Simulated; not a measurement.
TiPd: the effect of target pressure

TiPd:

```
Pd Ti
1.0
     3.18000    0.00000    0.00000
     0.00000    3.18000    0.00000
     0.00000    0.00000    3.18000
Pd Ti
1 1
Direct
  0.00000 0.00000 0.00000
  0.50000 0.50000 0.50000
```

Alike in all runs:

| Item | Value |
| --- | --- |
| Program | unnamed code |
| Task | relaxation of cell and atoms |
| Functional | PBEsol |
| Potentials or basis | all-electron LAPW, scalar-relativistic |
| Basis error allowed | 0.001 eV/atom |
| k mesh | 8 × 8 × 8 |
| Occupations | fermi-dirac, width 0.05 eV |
| Spin | no spin polarisation |

Each run relaxes the cell or the atoms first.

| target pressure | relaxed volume (Å³/atom) |
| --- | --- |
| 0 GPa | ? |
| 5 GPa | 14.96 |
| 10 GPa | 14.59 |
| 20 GPa | 13.98 |
| 30 GPa | 13.48 |

Q: What does the run with target pressure 0 GPa give?

A: Relaxed volume 15.38 Å³/atom.

Worked out: In Murnaghan's law V^(-B') rises as a straight line in P. The other rows fit best with B' = 4.3, V0 = 15.38 Å³/atom and B0 = 169 GPa, which gives 15.38 Å³/atom at 0 GPa, against the run's 15.38.

Caveats: the volume moved by over 15 % (some runs).

Run times: 5 timed runs behind this (PBEsol cell relaxation; inputs of 2 atoms) needed 34 to 45 s of wall time each (median 40 s), on one thread of Arm Neoverse V1. Launch command: `dft run input.yaml --threads 1 --pin off --max-ram 3072MiB --backend cpu --events-out ev --progress --plain --runs-dir out`. The hosts were shared with other jobs. The program was a development build.
